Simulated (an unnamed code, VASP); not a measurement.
# One calculation of AgBr, two programs

INCAR

```
ALGO = Normal
EDIFF = 1E-8
ENCUT = 520
GGA = PE
GGA_COMPAT = False
ISIF = 2
ISMEAR = -1
LASPH = True
LCHARG = False
LEFG = True
LMAXMIX = 4
LORBIT = 11
LORBMOM = True
LREAL = False
LSORBIT = True
LWAVE = False
MAGMOM = 0 0 0 0 0 0
NBANDS = 30
NELM = 150
PREC = Accurate
SIGMA = 0.03
```

File KPOINTS:

```
k-points
0
Gamma
  7 7 7
```

Contents of POSCAR:

```
AgBr
1.0
    0.0000000000      2.8860500000      2.8860500000
    2.8860500000      0.0000000000      2.8860500000
    2.8860500000      2.8860500000      0.0000000000
Ag Br
1 1
Direct
    0.5000000000      0.5000000000      0.5000000000
    0.0000000000      0.0000000000      0.0000000000
```

Input for the unnamed code:

```yaml
crystal:
  lattice:
    - [0.0, 2.88605, 2.88605]
    - [2.88605, 0.0, 2.88605]
    - [2.88605, 2.88605, 0.0]
  atoms:
    - { symbol: Ag, position: [0.5, 0.5, 0.5] }
    - { symbol: Br, position: [0.0, 0.0, 0.0] }
kpoints:
  mp_grid: { grid: [7, 7, 7] }
  band_path:
    path:
      - [0.0, 0.0, 0.0]
      - [0.5, 0.0, 0.5]
      - [0.625, 0.25, 0.625]
      - [0.375, 0.375, 0.75]
      - [0.0, 0.0, 0.0]
      - [0.5, 0.5, 0.5]
      - [0.5, 0.25, 0.75]
      - [0.5, 0.0, 0.5]
    npoints: 5
scf:
  occupations: { method: fermi_dirac, width: 0.03 }
hamiltonian:
  xc: pbe
  pseudopotentials: { kind: paw_fr }
output:
  forces: true
  stress: true
  eigenvalues: true
  efg: { contact_densities: true }
magnetization:
  noncollinear: true
  spin_orbit: true
```

Alike in both runs: task electric field gradients; functional PBE; k mesh 7 × 7 × 7; occupations fermi-dirac, width 0.03 eV; non-collinear spin, spin-orbit coupling.

|  | VASP | unnamed code |
| --- | --- | --- |
| version | VASP 6.6.1 | unnamed code |
| potentials or method | VASP PAW PBE potentials, release 64 (Ag, Br) | PAW with the unnamed code's default frozen-core files, fully relativistic files with spin-orbit coupling |
| plane-wave cutoff (eV) | 520 | 420 |
| valence electrons in the cell | 18 | 26 |

|  | VASP | unnamed code | unnamed code less VASP |
| --- | --- | --- | --- |
| pressure (GPa) | 1.5 | 1.5 | +0.05 |
| net moment per atom (μB) | 0.00 | 0.00 | 0.000 |
| Vzz of the field gradient on the site that differs most (V/Å²) | 0.0 | 0.0 | 0.00 |

The two sets of potentials don't hold the same shells in valence.
